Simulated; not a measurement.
A plane-wave DFT run (scalar-relativistic PAW potentials unless the input names others): input and command.

```yaml
crystal:
  lattice:
    - [4.8277049966, 0.0, 0.0]
    - [0.0, 4.8277049966, 0.0]
    - [0.0, 0.0, 3.2379909407]
  atoms:
    - { symbol: Sn, position: [0.0, 0.0, 0.0] }
    - { symbol: Sn, position: [0.5, 0.5, 0.5] }
    - { symbol: O, position: [0.269987958, 0.269987958, 0.0] }
    - { symbol: O, position: [0.1567777846, 0.769987958, 0.5] }
    - { symbol: O, position: [0.6567777846, 0.6567777846, 0.0] }
    - { symbol: O, position: [0.769987958, 0.1567777846, 0.5] }
basis:
  ecutwfc: 420
kpoints:
  mp_grid: { grid: [6, 6, 8] }
hamiltonian:
  xc: pbe
  pseudopotentials: { kind: nc }
scf:
  occupations: { method: gaussian, width: 0.05 }
  max_iter: 60
output:
  forces: true
  eigenvalues: true
  stress: true
magnetization:
  spin_polarized: true
  spin_orbit: true
```

```bash
dft run input.yaml --threads 1 --pin off --max-ram 2560MiB --backend cpu --events-out ev --progress --plain --runs-dir out
```

What is wrong with this input?

The program refuses it, because of spin-orbit coupling on scalar files and without noncollinear: true (magnetization: not typed → {"spin_polarized": true, "spin_orbit": true}; hamiltonian.pseudopotentials: not typed → {"kind": "nc"}). Without those keys it is accepted.

Abridged log:
```
Error: 2 input errors — fix all and re-run
  1. inconsistent input (magnetization.spin_orbit, magnetization.noncollinear): true requires noncollinear: true — spin–orbit coupling acts on 2-spinor wavefunctions; set both flags
  2. inconsistent input (magnetization.spin_orbit, hamiltonian.pseudopotentials.kind): true requires a fully-relativistic hamiltonian.pseudopotentials.kind (nc_fr or paw_fr), or kind: all_electron without datasets and paw, which then solves Dirac's equation on LAPW. paw_fr resolves this project's PAW files (source: dft) by j as it reads them
```